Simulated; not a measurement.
A 16-atom cell of GaHCl2 (C2/c) from a materials database at its r2SCAN+rVV10 geometry, run at 2 levels of theory. No spin polarisation and no zero-point or thermal motion.

The HSE06 input:
```yaml
crystal:
  lattice:
    - [3.0717081674, -5.8870053473, -0.06283001]
    - [3.0717081674, 5.8870053473, -0.06283001]
    - [-0.524958963, 0.0, 9.6310171618]
  atoms:
    - { symbol: Ga, position: [0.0697903978, 0.3288126619, 0.5792749113] }
    - { symbol: Ga, position: [0.6711873381, 0.9302096022, 0.9207250887] }
    - { symbol: Ga, position: [0.9302096022, 0.6711873381, 0.4207250887] }
    - { symbol: Ga, position: [0.3288126619, 0.0697903978, 0.0792749113] }
    - { symbol: H, position: [0.3242911335, 0.4336062584, 0.6458389041] }
    - { symbol: H, position: [0.5663937416, 0.6757088665, 0.8541610959] }
    - { symbol: H, position: [0.6757088665, 0.5663937416, 0.3541610959] }
    - { symbol: H, position: [0.4336062584, 0.3242911335, 0.1458389041] }
    - { symbol: Cl, position: [0.7388259421, 0.9581309515, 0.5785643971] }
    - { symbol: Cl, position: [0.0418690485, 0.2611740579, 0.9214356029] }
    - { symbol: Cl, position: [0.2611740579, 0.0418690485, 0.4214356029] }
    - { symbol: Cl, position: [0.9581309515, 0.7388259421, 0.0785643971] }
    - { symbol: Cl, position: [0.078203697, 0.4388244227, 0.352744004] }
    - { symbol: Cl, position: [0.5611755773, 0.921796303, 0.147255996] }
    - { symbol: Cl, position: [0.921796303, 0.5611755773, 0.647255996] }
    - { symbol: Cl, position: [0.4388244227, 0.078203697, 0.852744004] }
kpoints:
  mp_grid: { grid: [4, 4, 2] }
  band_path:
    path:
      - [0.0, 0.0, 0.0]
      - [-0.5, 0.5, 0.0]
      - [-0.5, 0.5, 0.5]
      - [0.0, 0.0, 0.5]
      - [-0.5, 0.0, 0.5]
      - [-0.5, 0.0, 0.0]
      - [0.1875, 0.1875, 0.4375]
      - [0.234375, 0.239583, -0.072917]
      - [0.0, -0.5, 0.25]
    npoints: 1
hamiltonian:
  xc: hse06
scf:
  occupations: { method: fixed }
  n_extra_bands: 8
output:
  forces: true
  stress: true
  eigenvalues: true
  write_density: true
  write_potential: true
  elf: true
  volumetric_format: npy
```

Main results, then, where recorded, the levels near the gap in eV from the Fermi energy (columns number the bands from 0), one row a point of the path (Γ, Y, M, A, L₂, V₂, (0.188, 0.188, 0.438), (0.234, 0.240, -0.073), (0, -1/2, 1/4)):
```
Crystal: 16 atoms, lattice volume = 347.930 Å³
Symmetry: 4 space group operations
Space group: C2/c (ITA 15)
```
```
Basis set: ecut = 420 eV, 6777 PW (Γ)
k-points: 14 of 32
SCF 1 stopped early in 3 iterations: F = -23843.040260 eV  dr2 = 2.85e-4
Exchange kernel: α = 0.2500, screened, ω = 0.2079 Å⁻¹, Wigner–Seitz truncation, v(0) = 1046.0952 eV·Å³, q-mesh 4×4×2
SCF 2 stopped early in 6 iterations: F = -23850.956691 eV  dr2 = 8.98e-6
hybrid outer 1: dexx = +4.298e-2 eV, tail = 1.49e-4 eV
SCF 3 converged in 5 iterations: F = -23850.955362 eV  dr2 = 7.39e-9
hybrid outer 2: dexx = +2.877e-6 eV, tail = 7.88e-8 eV, Δε = 1.68e-3 eV, ΔF = 3.96e-3 eV/Å
Free energy (F): -23850.955361 eV
Fermi energy:    -0.078060 eV
--- Forces (eV/Å), atoms counted from 1 ---
  atom   1  Ga    -0.06495      0.04976    -0.03953
  atom   2  Ga      0.06495      0.04976      0.03953
  atom   3  Ga      0.06495    -0.04976      0.03953
  atom   4  Ga    -0.06495    -0.04976    -0.03953
  atom   5  H       0.03537    -0.02470      0.02266
  atom   6  H     -0.03537    -0.02470    -0.02266
  atom   7  H     -0.03537      0.02470    -0.02266
  atom   8  H       0.03537      0.02470      0.02266
  atom   9  Cl      0.04252    -0.00408    -0.00734
  atom  10  Cl    -0.04252    -0.00408      0.00734
  atom  11  Cl    -0.04252      0.00408      0.00734
  atom  12  Cl      0.04252      0.00408    -0.00734
  atom  13  Cl    -0.00977      0.03307      0.06166
  atom  14  Cl      0.00977      0.03307    -0.06166
  atom  15  Cl      0.00977    -0.03307    -0.06166
  atom  16  Cl    -0.00977    -0.03307      0.06166
--- Stress (GPa, compression-positive) ---
        1.244867       0.000000       0.064337
        0.000000       1.225561       0.000000
        0.064336       0.000000       1.159239
  P = ⅓ Tr σ = 1.2099 GPa (12.099 kbar)
```
```tsv
band_51	band_52	band_53	band_54	band_55	band_56	band_57	band_58
-0.549	-0.229	-0.181	-0.074	-0.073	7.042	7.179	7.319
-0.377	-0.348	-0.317	-0.240	-0.139	6.767	6.835	7.383
-0.436	-0.380	-0.380	-0.312	-0.312	6.852	6.852	7.521
-0.504	-0.270	-0.270	-0.080	-0.080	7.055	7.055	7.487
-0.341	-0.318	-0.279	-0.129	-0.003	6.269	6.508	6.851
-0.469	-0.325	-0.293	-0.120	-0.058	6.248	6.412	6.676
-0.371	-0.348	-0.259	-0.222	0.013	6.389	6.609	7.002
-0.397	-0.335	-0.298	-0.217	-0.111	6.211	6.373	6.768
-0.391	-0.334	-0.277	-0.139	-0.023	6.258	6.459	6.740
```

With HSE06 the valence top lies at k = (0.188, 0.188, 0.438) and the conduction bottom at k = (0.234, 0.240, -0.073), 6.20 eV higher; the smallest vertical gap, at L₂, is 6.27 eV.

Task: In the first input these blocks are replaced (the band path and keys that only write files left aside):
```yaml
hamiltonian:
  xc: pbe0
```
What comes out?

Result:
```
Basis set: ecut = 420 eV, 6777 PW (Γ)
k-points: 14 of 32
SCF 1 stopped early in 3 iterations: F = -23843.039497 eV  dr2 = 2.90e-4
Exchange kernel: α = 0.2500, full range, Wigner–Seitz truncation, v(0) = 17083.0509 eV·Å³, q-mesh 4×4×2
SCF 2 stopped early in 6 iterations: F = -23852.827312 eV  dr2 = 6.80e-6
hybrid outer 1: dexx = +5.619e-2 eV, tail = 1.68e-4 eV
SCF 3 converged in 5 iterations: F = -23852.826047 eV  dr2 = 1.82e-9
hybrid outer 2: dexx = +3.875e-6 eV, tail = 8.75e-8 eV, Δε = 1.64e-3 eV, ΔF = 3.05e-3 eV/Å
SCF 4 converged in 2 iterations: F = -23852.826047 eV  dr2 = 7.63e-10
hybrid outer 3: dexx = +2.345e-9 eV, tail = 1.74e-9 eV, Δε = 5.48e-5 eV, ΔF = 1.14e-4 eV/Å
Free energy (F): -23852.826047 eV
Fermi energy:    -0.472659 eV
--- Forces (eV/Å), atoms counted from 1 ---
  atom   1  Ga    -0.07229      0.05499    -0.04227
  atom   2  Ga      0.07229      0.05499      0.04227
  atom   3  Ga      0.07229    -0.05499      0.04227
  atom   4  Ga    -0.07229    -0.05499    -0.04227
  atom   5  H       0.02957    -0.02124      0.01978
  atom   6  H     -0.02957    -0.02124    -0.01978
  atom   7  H     -0.02957      0.02124    -0.01978
  atom   8  H       0.02957      0.02124      0.01978
  atom   9  Cl      0.05858    -0.00520    -0.00526
  atom  10  Cl    -0.05858    -0.00520      0.00526
  atom  11  Cl    -0.05858      0.00520      0.00526
  atom  12  Cl      0.05858      0.00520    -0.00526
  atom  13  Cl    -0.01103      0.03923      0.07401
  atom  14  Cl      0.01103      0.03923    -0.07401
  atom  15  Cl      0.01103    -0.03923    -0.07401
  atom  16  Cl    -0.01103    -0.03923      0.07401
--- Stress (GPa, compression-positive) ---
        1.147872       0.000000       0.070756
        0.000000       1.146218       0.000000
        0.070756       0.000000       1.075571
  P = ⅓ Tr σ = 1.1232 GPa (11.232 kbar)
```
```tsv
band_51	band_52	band_53	band_54	band_55	band_56	band_57	band_58
-0.557	-0.231	-0.186	-0.077	-0.077	7.803	7.939	8.073
-0.383	-0.354	-0.325	-0.243	-0.144	7.516	7.592	8.142
-0.444	-0.386	-0.386	-0.319	-0.319	7.607	7.607	8.279
-0.509	-0.274	-0.274	-0.084	-0.084	7.813	7.813	8.238
-0.349	-0.326	-0.283	-0.130	-0.003	7.018	7.255	7.597
-0.479	-0.331	-0.297	-0.122	-0.058	6.997	7.159	7.424
-0.380	-0.354	-0.263	-0.227	0.012	7.140	7.358	7.748
-0.404	-0.341	-0.304	-0.220	-0.114	6.957	7.120	7.519
-0.401	-0.340	-0.282	-0.141	-0.023	7.006	7.206	7.487
```
PBE0 gives an indirect gap of 6.94 eV, from k = (0.188, 0.188, 0.438) to k = (0.234, 0.240, -0.073); the least direct gap is 7.02 eV at L₂. The mean pressure at these positions is +1.1 GPa, compression counted positive. (The program warns that its thresholds are loose for a hybrid's stress.)

Totals of different functionals can't be compared.

The runs are scalar-relativistic, without spin-orbit coupling.

The meshes of the hybrids are coarse, so their gaps aren't converged to the digits shown.

Timing: 5 timed runs behind this (inputs of 16 atoms) took 8.3 s to 2.2 min of wall time each (median 80 s), on one NVIDIA H100 GPU, with 2 threads of AMD EPYC 7R13 (Zen 3). For example: PBE band structure, 8.3 s; r2SCAN+rVV10 relaxation, 30 s; HSE06 single point, 2 min; PBE0 single point, 2.2 min. Each time covers all that its run computed. The hosts were shared, so the times are rough. The program was a development build.
